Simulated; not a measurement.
**CrGa4: a fit and a missing row**

CrGa4, Im-3m, a = 5.664 Å. The structure is a Materials Project entry; whether it is the stable form wasn't checked. The program: PBE, PAW, 420 eV, Γ-centred 10×10×10 mesh on 5 atoms, Gaussian smearing 0.10 eV; no spin polarisation. Symmetry fixes shape and atoms, so the cell is only scaled; pressure is positive in compression.

```
V (Å³/atom) P (GPa)
     15.990    15.11
     16.535    10.34
     17.081     6.31
     17.626     2.91
     18.171     0.03
     18.716        ?
     19.261    -4.43
     19.988    -6.66
```

**Question.** Take V0 = 18.171 Å³/atom, count pressures from its P0 = 0.03 GPa, fit the third-order Birch–Murnaghan form to the other rows, and predict the missing pressure.

**Answer.** With the Eulerian strain f = ½[(V0/V)^(2/3) − 1] and y = (P − P0)/[3f(1 + 2f)^(5/2)], the form is the line y = B0 + 1.5 B0 (B0′ − 4) f. Rows (f, y): 0.04449, 91.3; 0.03246, 90.5; 0.02105, 89.7; 0.01025, 89.0; -0.01905, 86.0; -0.03078, 84.9. Means f = 0.009737, y = 88.567; Σ(Δf)² = 0.004323, ΣΔfΔy = 0.3744; the slope is their ratio. y = 87.72 + 86.62 f GPa, so B0 = 87.7 GPa and B0′ = 4 + 2 × (86.62)/(3 × 87.72) = 4.66. At V = 18.716, f = -0.00975, y = 86.88 and P = -2.39 GPa. The run gave -2.39 GPa, the same to the digits shown.

Cost: 8 runs of about 1.8 core-minutes in all, on Arm Neoverse V1 (shared hosts).